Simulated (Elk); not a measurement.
Momentum density of Sn$_{2}$Ir (Fm-3m)

```yaml
crystal:
  lattice:
    - [0.00000, 3.16900, 3.16900]
    - [3.16900, 0.00000, 3.16900]
    - [3.16900, 3.16900, 0.00000]
  atoms:
    - { symbol: Sn, position: [0.25000, 0.25000, 0.25000] }
    - { symbol: Sn, position: [0.75000, 0.75000, 0.75000] }
    - { symbol: Ir, position: [0.00000, 0.00000, 0.00000] }
```

Conventional cell: a = 6.338 Å, b = 6.338 Å, c = 6.338 Å, α = 90.00°, β = 90.00°, γ = 90.00°. Sn (atom 1) is surrounded by 4 Ir at 2.74 Å. Ir (atom 3) is surrounded by 8 Sn at 2.74 Å.

Level of theory, where no other is named: PBEsol, all-electron APW+lo in Elk 11.2.3 with local patches, scalar-relativistic. k mesh 6×6×6, Fermi-Dirac smearing of 0.027 eV, RKmax 7.5. Cell and positions are as listed in the database, not relaxed. The structure is one entry of a database and needn't be the stable phase.

The momentum density of the 69 electrons in bands (cores left out) is summed up to 8 bohr⁻¹ and integrated over planes: J(p) = ∬ ρ(p) d²p⊥, in electrons a cell per bohr⁻¹, impulse approximation, no correlation correction.

**Question.** What are the directional profiles (Cartesian directions)?

**Answer.** 

| p (bohr⁻¹) | J[100] | J[110] | J[111] |
| --- | --- | --- | --- |
| 0.00 | 18.121 | 17.586 | 17.751 |
| 0.25 | 17.418 | 17.366 | 17.297 |
| 0.50 | 15.529 | 15.737 | 15.631 |
| 0.75 | 12.903 | 12.849 | 12.968 |
| 1.00 | 10.574 | 10.665 | 10.789 |
| 1.25 | 9.236 | 9.294 | 9.299 |
| 1.50 | 7.928 | 7.802 | 7.949 |
| 1.75 | 6.628 | 6.631 | 6.586 |
| 2.00 | 5.375 | 5.469 | 5.321 |
| 2.25 | 4.374 | 4.318 | 4.331 |
| 2.50 | 3.507 | 3.483 | 3.511 |
| 2.75 | 2.793 | 2.779 | 2.803 |
| 3.00 | 2.185 | 2.183 | 2.203 |
| 3.25 | 1.759 | 1.765 | 1.745 |
| 3.50 | 1.441 | 1.445 | 1.432 |
| 3.75 | 1.199 | 1.193 | 1.192 |
| 4.00 | 1.004 | 1.004 | 1.005 |

**Question.** How many electrons have |p| along the first direction under 4 bohr⁻¹?

**Answer.** Twice the area under J[100] is 56.21 (the cutoff trims the planes, and the coarse grid in p adds an error of a per cent or so) of 69; the rest lies at higher momentum, in the tails that orthogonality to the cores and any tightly bound shells give, or beyond the cutoff.

Keep in mind: coarse k mesh; no spin-orbit coupling on heavy atoms; this read-out of Elk was held against a second program or published values on a few crystals only; momentum cutoff trims the tails of tight shells; anisotropy of a metal carries mesh noise.

Time and hardware: the Elk run behind this (3 atoms in its input, one SCF iteration) took 2 min (wall time) on 2 threads of Arm Neoverse N1. Launch command: `OMP_NUM_THREADS=2 elk`. The host was shared, so the time is rough.
